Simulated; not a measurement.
**Response of YTe to small distortions**

```
Y Te
1.0
     0.00000    3.08034    3.08034
     3.08034    0.00000    3.08034
     3.08034    3.08034    0.00000
Y Te
1 1
Direct
  0.00000 0.00000 0.00000
  0.50000 0.50000 0.50000
```

Atoms are numbered in the order listed.

Structure from Materials Project entry mp-1708 (possibly hypothetical), not relaxed further.

Spin polarisation is left out, and whether a magnetic state lies lower isn't shown here.

Spin–orbit coupling is left out, though it moves levels of the heavy atoms by tenths of an eV or more.

Computed with an electronic-structure code, DFT, PBEsol, all-electron LAPW, scalar-relativistic.

The runs use a Γ-centred 9×9×9 k mesh, Fermi–Dirac smearing of 0.08 eV, basis error target 1 meV/atom, no spin polarisation.

The unchanged cell is at -2.47 GPa.

In a metal, stresses and small energies carry noise from the k mesh.

x, y and z are the Cartesian axes of the cell as listed; fractional coordinates follow a strain, and an engineering shear is twice the off-diagonal strain component.

**Question.** One change gave: energy change under 1 meV/atom; stress change (xx, yy, zz, yz, xz, xy) 0.00, 0.00, 0.00, 0.00, 0.00, -0.13 GPa, compression positive. Which change was it?
A. xy engineering shear strain of +1.5 %
B. atom 2 (Te) moved by (0.0000, 0.0000, 0.0800) Å
C. z strained by -1.5 % at fixed volume

**Answer.** A. For z strained by -1.5 % at fixed volume: energy change +4 meV/atom; stress change (xx, yy, zz, yz, xz, xy) -0.99, -0.99, 2.26, 0.00, 0.00, 0.00 GPa, compression positive. For atom 2 (Te) moved by (0.0000, 0.0000, 0.0800) Å: energy change +8 meV/atom; stress change (xx, yy, zz, yz, xz, xy) -0.03, -0.03, 0.55, 0.00, 0.00, 0.00 GPa, compression positive; change of the force on Te2 (0.000, 0.000, -0.417) eV/Å.

**Question.** What force constant does this one finite step give for Te2 along its displacement (all its periodic images move with it)?

**Answer.** k = −ΔF·u/|u|² = 5.21 eV/Å², so the force pulls the atom back.

Time and hardware: 4 timed runs behind this (inputs of 2 atoms) took 9.9 to 26 s of wall time each, on one thread of Intel Xeon 6975P-C (Granite Rapids), where recorded. Launch command: `dft run input.yaml --threads 1 --pin off --max-ram 2048MiB --backend cpu --events-out ev --progress --plain --runs-dir out`. Some hosts were shared, and the program was a development build.
